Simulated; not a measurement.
# Structures of VP$_{2}$: which is lowest?

Plane-wave DFT with scalar-relativistic PAW potentials, cutoff 420 eV, Γ-centred meshes chosen by cell and gap, Gaussian smearing with energies taken to zero width. Every cell was relaxed (cell and atoms) in a run of its own, within the symmetry of its start. Functional: PBEsol.

Relaxed structures (starts from databases or built by putting these elements on another compound's sites):
A. Cmc2_1, 6 atoms in the computed cell, a = 3.045 Å, b = 10.933 Å, c = 4.866 Å; sites (symmetry × multiplicity) V m.. × 4, P m.. × 4 + m.. × 4; start: built
B. C2/m, 6 atoms in the computed cell, a = 8.378 Å, b = 3.063 Å, c = 7.093 Å, β = 119.2°; sites (symmetry × multiplicity) V m × 4, P m × 4 + m × 4; start: database

**Question.** Rank them by energy. Could pressure change the order?

**Answer.**
| structure | group | E − E(lowest) (meV/atom) | V (Å³/atom) | gap on mesh (eV) |
| --- | --- | --- | --- | --- |
| B | C2/m | 0.0 | 13.25 | 0.00 |
| A | Cmc2_1 | 97 | 13.50 | 0.00 |

B is lowest, 97 meV/atom under A. The lowest is also the densest of these, so pressure wouldn't bring one of the others in at first order. Other structures may lie lower than all of these, and vibrations aren't counted.

Timing: of two timed runs behind this (PBEsol cell relaxation; inputs of 6 atoms), the shorter took 99 s of wall time and the longer 3.6 min, on one thread of Intel Xeon 6975P-C (Granite Rapids), where recorded. Some hosts were shared with other jobs. The program was a development build.
